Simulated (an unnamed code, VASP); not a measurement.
# One calculation of InAs, two programs

```
In As
1.0
     0.00000    3.01800    3.01800
     3.01800    0.00000    3.01800
     3.01800    3.01800    0.00000
In As
1 1
Direct
  0.00000 0.00000 0.00000
  0.25000 0.25000 0.25000
```

Alike in both runs: task relaxation of cell and atoms; functional r2SCAN; dispersion rVV10; k mesh 6 × 6 × 6; no spin polarisation.

|  | VASP | unnamed code |
| --- | --- | --- |
| version | VASP 6.6.1 | unnamed code |
| potentials or method | VASP PAW PBE potentials, release 64 (In_d, As) | plane waves, PAW |
| plane-wave cutoff (eV) | 600 | 550 |
| occupations | gaussian, width 0.01 eV | fixed |
| valence electrons in the cell | 18 | 28 |

|  | VASP | unnamed code | unnamed code less VASP |
| --- | --- | --- | --- |
| relaxed volume (Å³/atom) | 28.18 | 28.12 | -0.056 |
| relaxed cell length with the largest relative difference (Å) | 4.304 | 4.301 | -0.0029 |
| energy change over the relaxation (meV/atom) | -3 | -3 | +0.6 |

The two sets of potentials don't hold the same shells in valence.

Caveats: the PAW data sets were made with another functional, which shifts forces and pressure a little (VASP). Zero-point motion and thermal expansion aren't in these numbers.
